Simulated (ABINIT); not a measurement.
The system is LaS.

```
La S
1.0
     0.00000    2.92700    2.92700
     2.92700    0.00000    2.92700
     2.92700    2.92700    0.00000
La S
1 1
Cartesian
  0.0000 0.0000 0.0000
  2.9270 2.9270 2.9270
```

```yaml
Program: ABINIT 10.8.3 (patched build)
Task: relaxation of cell and atoms
Functional: PBEsol
Potentials_or_basis: PseudoDojo NC SR PBEsol v0.4.1 standard
Cutoff: 1497 eV
k_mesh: 6 × 6 × 6
Occupations: fermi-dirac, width 0.05 eV
Spin: no spin polarisation
```

At the start: pressure -2.3 GPa; volume 25.08 Å³/atom.

Task: Where does the relaxation end?

Result: Over 4 steps the energy falls by 5.0 meV/atom and the volume is 24.40 Å³/atom (-2.7 %); space group Fm-3m (No. 225, to 0.05 Å).

Step by step:
```
step  energy change (eV)  largest force (eV/Å)  pressure (GPa)  volume (Å³)
   1              0.0000                0.0000           -2.30        50.15
   2             -0.0044                0.0000           -1.73        49.80
   3             -0.0099                0.0000            0.07        48.77
   4             -0.0099                0.0000            0.00        48.81
```

Final structure:
```xyz
2
Lattice="0.0000 2.9006 2.9006 2.9006 0.0000 2.9006 2.9006 2.9006 0.0000" Properties=species:S:1:pos:R:3 pbc="T T T"
La    0.0000    0.0000    0.0000
S     2.9006    2.9006    2.9006
```

Run time: the PBEsol cell relaxation behind this (2 atoms in its input) needed 3.9 min of wall time on 4 MPI ranks of Arm Neoverse V2. Command: `mpirun --bind-to none -np 4 abinit run.abi > log 2>&1`. The host was shared with other jobs, which can slow a run.
